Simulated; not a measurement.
# CsI: a single-point run

Wanted: a converged single-point run for CsI, and a check of what comes out. The structure is shown as the input types it.

Program: an electronic-structure code. Level of theory: DFT, r2SCAN, PAW with the program's default frozen-core files, scalar-relativistic (as first typed). These are calculated values, not measurements.

### Step 1. The starting structure

It takes space group Pm-3m (No. 221, cubic). Conventional cell: a = 8.816 Å, b = 8.816 Å, c = 8.816 Å, α = 90.00°, β = 90.00°, γ = 90.00°.

Coordinates:

```cif
data_structure
_symmetry_space_group_name_H-M 'Pm-3m'
_symmetry_Int_Tables_number 221
_cell_length_a 8.8160
_cell_length_b 8.8160
_cell_length_c 8.8160
_cell_angle_alpha 90.000
_cell_angle_beta 90.000
_cell_angle_gamma 90.000
_cell_volume 685.19
loop_
_atom_site_label
_atom_site_type_symbol
_atom_site_symmetry_multiplicity
_atom_site_Wyckoff_symbol
_atom_site_fract_x
_atom_site_fract_y
_atom_site_fract_z
_atom_site_occupancy
Cs1 Cs 1 a 0.00000 0.00000 0.00000 1
I1 I 1 b 0.50000 0.50000 0.50000 1
```

### Step 2. Running it

File input.yaml:

```yaml
crystal:
  lattice:
    - [8.81597288, 0.0, 0.0]
    - [0.0, 8.81597288, 0.0]
    - [0.0, 0.0, 8.81597288]
  atoms:
    - { symbol: Cs, position: [0.0, 0.0, 0.0] }
    - { symbol: I, position: [0.5, 0.5, 0.5] }
kpoints:
  mp_grid: { grid: [5, 5, 5] }
scf:
  occupations: { method: fermi_dirac, width: 0.02 }
  max_iter: 100
hamiltonian:
  xc: r2scan
  pseudopotentials: { kind: paw }
output:
  forces: true
  stress: true
  eigenvalues: true
  efg: { contact_densities: true }
```

Command:

```
dft run input.yaml --threads 1 --pin off --max-ram 2048MiB --backend cpu --events-out ev --progress --plain --runs-dir out
```

What happens when this is run?

The program finished normally, with warnings (gradients without spin orbit). Convergence says nothing about whether the input makes sense.

The structure is inflated by the factor 1.89 between bohr and ångström. The shortest distance in the input is 7.63 Å, between atoms 1 (Cs) and 2 (I).

Fix: convert the lengths to the unit that the input reads.

Time and hardware: of two timed runs behind this (inputs of 2 atoms), the shorter needed 2.9 s of wall time and the longer 21 s, on one thread of Intel Xeon 6975P-C (Granite Rapids). The hosts were shared with other jobs. The program was a development build.
